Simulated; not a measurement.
TaNi3: a fit and a missing row

TaNi3, I4/mmm, a = 3.589 Å, c = 7.391 Å. The structure is a COD entry; whether it is the stable form wasn't checked. The program: PBEsol, PAW, 420 eV, Γ-centred 16×16×16 mesh on 4 atoms, Gaussian smearing 0.10 eV; no spin polarisation. Shape and atoms are relaxed at each volume; pressure is positive in compression.

```tsv
V (Å³/atom)	P (GPa)
11.187	17.51
11.544	8.04
11.901	0.01
12.259	?
12.616	-12.54
```

Take V0 = 11.901 Å³/atom, count pressures from its P0 = 0.01 GPa, fit the third-order Birch–Murnaghan form to the other rows, and predict the missing pressure.

With the Eulerian strain f = ½[(V0/V)^(2/3) − 1] and y = (P − P0)/[3f(1 + 2f)^(5/2)], the form is the line y = B0 + 1.5 B0 (B0′ − 4) f. Rows (f, y): 0.02105, 250.0; 0.01026, 248.0; -0.01907, 241.8. Means f = 0.004080, y = 246.60; Σ(Δf)² = 0.0008621, ΣΔfΔy = 0.1775; the slope is their ratio. y = 245.8 + 205.9 f GPa, so B0 = 245.8 GPa and B0′ = 4 + 2 × (205.9)/(3 × 245.8) = 4.56. At V = 12.259, f = -0.00978, y = 243.79 and P = -6.80 GPa. The run gave -6.79 GPa, so the fit is 0.01 GPa too low, within twice the rms miss on the fitted rows (0.007 GPa).

Spin–orbit coupling is left out, which can shift energies with elements as heavy as these.

Wall-clock times with 4 atoms in the input, where recorded: PBEsol fixed-volume relaxation (4 runs), 87 s to 2.6 min each; PBEsol cell relaxation, 3.5 min. They ran on one thread of Arm Neoverse V1. Each time covers all that its run computed. The hosts were shared, and the program was a development build.
